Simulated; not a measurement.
The cell comes from COD entry 1010580, which wasn't checked; take it as a given geometry. It is an old determination, and later ones may differ.

HgF2: DFT, PBE, PAW with the program's default frozen-core files, scalar-relativistic.

Command: `dft run input.yaml --threads 1 --pin off --max-ram 3072MiB --backend cpu --events-out ev --progress --plain --runs-dir out` The run took about 34 s on 1 thread of a shared machine.

```yaml
crystal:
  lattice:
    - [0.0, 2.77, 2.77]
    - [2.77, 0.0, 2.77]
    - [2.77, 2.77, 0.0]
  atoms:
    - { symbol: Hg, position: [0.0, 0.0, 0.0] }
    - { symbol: F, position: [0.25, 0.25, 0.25] }
    - { symbol: F, position: [0.75, 0.75, 0.75] }
kpoints:
  mp_grid: { grid: [8, 8, 8] }
  band_path:
    path:
      - [0.0, 0.0, 0.0]
      - [0.5, 0.0, 0.5]
      - [0.625, 0.25, 0.625]
      - [0.375, 0.375, 0.75]
      - [0.0, 0.0, 0.0]
      - [0.5, 0.5, 0.5]
      - [0.5, 0.25, 0.75]
      - [0.5, 0.0, 0.5]
    npoints: 8
scf:
  occupations: { method: fermi_dirac, width: 0.02 }
hamiltonian:
  xc: pbe
  pseudopotentials: { kind: paw }
output:
  forces: true
  stress: true
  eigenvalues: true
  efg: { contact_densities: true }
  populations: true
  bader: true
  dos: { projected: true, de: 0.2, e_range: [-14, 8] }
  write_density: true
  write_potential: true
  elf: true
  volumetric_format: npy
```

Output:

```
Hg: output.efg is read without spin–orbit coupling, which moves field gradients at and beside such atoms by some per cent and up to a factor of two; PAW files take it under magnetization.noncollinear and magnetization.spin_orbit
Engine: dft
Pseudopotentials: kind: paw
Pseudopotential: Hg, paw, valence charge 20, recommended cutoff 420 eV (normal)
Pseudopotential: F, paw, valence charge 7, recommended cutoff 420 eV (normal)
Functional definition: PBE
  parameter kappa = 0.804
  parameter beta = 0.06672455060314922
  exchange = pbe_x(kappa = kappa, mu = beta*pi^2/3)
  correlation = pbe_c(beta = beta)
Crystal: 3 atoms, lattice volume = 42.508 Å³
Basis set: ecut = 420 eV, 869 PW (Γ), exchange–correlation on 54×54×54 points (8 copies of the dense FFT grid, shifted against one another)
Bands: 21, of which v1, the nominal top of the filled ones, is band 17 counted from 1 (16 counted from 0)
Symmetry: 48 space group operations
Space group: Fm-3m (ITA 225), of the structure as read, at distance tolerance 3.5e-5 Å
k-points: 29 of 512
Non-local potential: Hg, projectors of the file, l = 0: 3, l = 1: 2, l = 2: 2, l = 3: 1
Non-local potential: F, projectors of the file, l = 0: 2, l = 1: 2, l = 2: 1
PAW form: soft (Blöchl's): semilocal exchange-correlation on the pseudo side does not see the compensation charge
PAW one-centre angular grid: Hg, 590 points (default); XC on 64 Gauss nodes
PAW one-centre angular grid: F, 110 points (default); XC on 64 Gauss nodes
Initial density: superposition of atomic densities (neutral atoms: chi_scale 0, normalization atom), corrected by the library's trained network
Initial wavefunctions: pseudopotential atomic-orbital guess
Functional: x = pbe(κ = 0.804, μ = 0.2195149727645171), c = pbe(β = 0.06672455060314922)
SCF iter   1: F=—  HF=-15428.771601 eV  |F-HF|=—  |Δ(HF+E_count)|=         —  Δρ=7.56e-4  dr2=7.94e-5  ethr=1.77e-3  ⟨swp⟩=5.1  Hψ=2577  notcnv=0
preconditioner: auto → none  [insulator: Δε(μ)=0.942 eV  Ē_g=15.015 eV  σ=0.020 eV  W_gap=1.00  n_scr=14 (ndim 8)  ℏωp=29.0 eV  f_vac=0.141  D(μ)=0.00/eV (n_scr^D=0)  ε∞_Penn≈4.7]
SCF iter   2: F=—  HF=-15428.773192 eV  |F-HF|=—  |Δ(HF+E_count)|=   1.59e-3  Δρ=6.04e-4  dr2=8.13e-5  ethr=2.34e-7  ⟨swp⟩=3.0  Hψ=1620  notcnv=0
SCF iter   3: F=—  HF=-15428.773227 eV  |F-HF|=—  |Δ(HF+E_count)|=   3.49e-5  Δρ=2.38e-4  dr2=3.37e-6  ethr=2.34e-7  ⟨swp⟩=2.1  Hψ=846  notcnv=0
SCF iter   4: F=—  HF=-15428.773307 eV  |F-HF|=—  |Δ(HF+E_count)|=   8.02e-5  Δρ=6.58e-5  dr2=9.16e-7  ethr=9.91e-9  ⟨swp⟩=2.0  Hψ=986  notcnv=0
iter 5 did not close the SCF: its close was put off for the readings that it lacked (scf_convergence_deferred on its scf_iter line)
SCF iter   5: F=-15428.773310 eV  HF=-15428.773310 eV  |F-HF|=3.95e-8  |Δ(HF+E_count)|=   2.64e-6  Δρ=1.36e-5  dr2=6.15e-8  ethr=2.69e-9  ⟨swp⟩=2.0  Hψ=928  notcnv=0
SCF iter   6: F=-15428.773310 eV  HF=-15428.773310 eV  |F-HF|=8.61e-9  |Δ(HF+E_count)|=   2.10e-9  Δρ=5.12e-6  dr2=9.70e-9  ethr=1.81e-10  ⟨swp⟩=5.0  Hψ=3527  notcnv=0
SCF 1 converged in 6 iterations: F = -15428.773310 eV  dr2 = 9.70e-9
  greatest PAW one-centre occupation: 1.000 electrons in one spin orbital (limit 2), on the Hg atom at site 0 (counted from 0), in its partial waves of l = 1
NSCF: frozen V_eff on 57 k-points
SCF converged after 6 iterations
Free energy (F): -15428.773310 eV
Harris-Foulkes:  -15428.773310 eV  (|F-HF|=8.61e-9)
Internal energy: -15428.773310 eV  (E = F + TS)
E sigma→0 (E₀):  -15428.773310 eV
Fermi energy:    7.461082 eV
--- Per-component energies (eV) ---
  E_band       = -484.656827
  E_kinetic    = 1013.359307
  E_local      = -3820.675404  (includes V_loc(G=0)·N_el)
  E_nonlocal   = 224.668157
  E_hartree    = 1566.474103
  E_xc         = -377.090241
  E_vxc        = -463.002104  (∫ρ·V_xc dr)
  E_paw        = -10345.749052  (= ΣΔE_a)
  E_vpaw       = -571.959144  (= ΣTr[D̂ρ^β])
  E_aug_tail   = 0.005081  (compensation charges beyond the density's cutoff)
  E_ewald      = -3689.765260
  E_smearing   = -0.000000  (= −TS)
  E_closure    = -0.000000  (closes the sum)
  Σ components = -15428.773310   (vs F -15428.773310, Δ=0.00e0)
--- Forces (eV/Å), atoms counted from 1 ---
  atom   1  Hg    -0.00000000    -0.00000000     0.00000000
  atom   2  F     -0.00000000     0.00000000     0.00000000
  atom   3  F      0.00000000     0.00000000     0.00000000
  max |Σ_I F_I| component: 1.39e-17 eV/Å
--- Stress (GPa, compression-positive) ---
        5.527105      -0.000000       0.000000
       -0.000000       5.527105       0.000000
       -0.000000      -0.000000       5.527105
  P = ⅓ Tr σ = 5.5271 GPa (55.271 kbar)
--- PAW observables at the nuclei: V_zz in 10²¹ V/m², potentials from the cell's mean, atoms counted from 1 ---
  atom   1  Hg V_zz =    -0.000000   η = 0.0000   by run symmetry: forbidden
            electrostatic potential = -16790.224403 V   contact ρ = 14128564.226224 e/Å³
  atom   2  F  V_zz =    -0.000000   η = 0.0000   by run symmetry: forbidden
            electrostatic potential = -741.649427 V   contact ρ = 3129.472258 e/Å³
  atom   3  F  V_zz =    +0.000000   η = 0.0000   by run symmetry: forbidden
            electrostatic potential = -741.649427 V   contact ρ = 3129.472258 e/Å³
--- Band table (eV; the first three rows and the last of 29) ---
  k-point 0: bands = ["-104.2316", "-52.7727", "-52.7727", "-52.7727", "-14.1272", "-13.2131", "1.8236", "1.8236", "1.8236", "3.6971", "3.6971", "5.4940", "5.4940", "5.4940", "6.9733", "6.9733", "6.9733", "7.9124", "18.8240", "18.8240", "18.8240"]
  k-point 1: bands = ["-104.2316", "-52.7730", "-52.7728", "-52.7728", "-14.0835", "-13.2487", "1.8947", "1.8947", "2.0087", "3.6507", "3.6507", "4.9652", "5.4665", "5.4665", "6.7560", "6.9302", "6.9302", "8.5947", "17.9018", "19.0311", "19.0311"]
  k-point 2: bands = ["-104.2316", "-52.7738", "-52.7729", "-52.7729", "-13.9663", "-13.3448", "2.0651", "2.0651", "2.5274", "3.5947", "3.5947", "4.1670", "5.3024", "5.3024", "6.1018", "6.8699", "6.8699", "9.8812", "16.6089", "19.5569", "19.5569"]
  k-point 28: bands = ["-104.2315", "-52.7743", "-52.7743", "-52.7736", "-13.6180", "-13.6180", "2.3431", "2.4517", "3.1691", "3.2693", "3.2693", "4.0232", "4.8208", "5.4586", "5.4586", "5.8183", "6.8343", "12.2711", "17.6532", "17.6532", "17.8805"]
--- Löwdin populations: 3 sites ---
  site symbol       q [e]
     0     Hg     18.5641
     1      F      7.6497
     2      F      7.6497
  spilling = 0.004012 (of n_electrons = 34.000000)
--- Bader charges: 3 sites ---
  site symbol  charge [e]  shift [e]
     0     Hg      1.3080     0.0016
     1      F     -0.6540     0.0008
     2      F     -0.6540     0.0008
  estimated error of the sums over rays = 1.4e-4 e
```

populations.tsv:

```
# site	symbol	l	j	q
# orbitals = lowdin
# n_electrons = 34.000000
# spilling = 0.004012
0	Hg	0_5S	-	1.998312
0	Hg	0_6S	-	0.579082
0	Hg	1_5P	-	5.999444
0	Hg	2_5D	-	9.987311
1	F	0_2S	-	1.970607
1	F	1_2P	-	5.679115
2	F	0_2S	-	1.970607
2	F	1_2P	-	5.679115
```

bader_charges.tsv:

```
# site	symbol	x_ang	y_ang	z_ang	partial_charge_e	electrons	volume_ang3	relative_density_drop	shared_charge_e	partial_wave_shift_e
# quadrature_error_electrons = 1.4e-4
0	Hg	0.0000	0.0000	0.0000	1.30798	78.69202	17.47	-	1.30798	0.00160
1	F	1.3850	1.3850	1.3850	-0.65399	9.65399	12.45	-	-0.65399	0.00080
2	F	4.1550	4.1550	4.1550	-0.65399	9.65399	12.45	-	-0.65399	0.00080
```
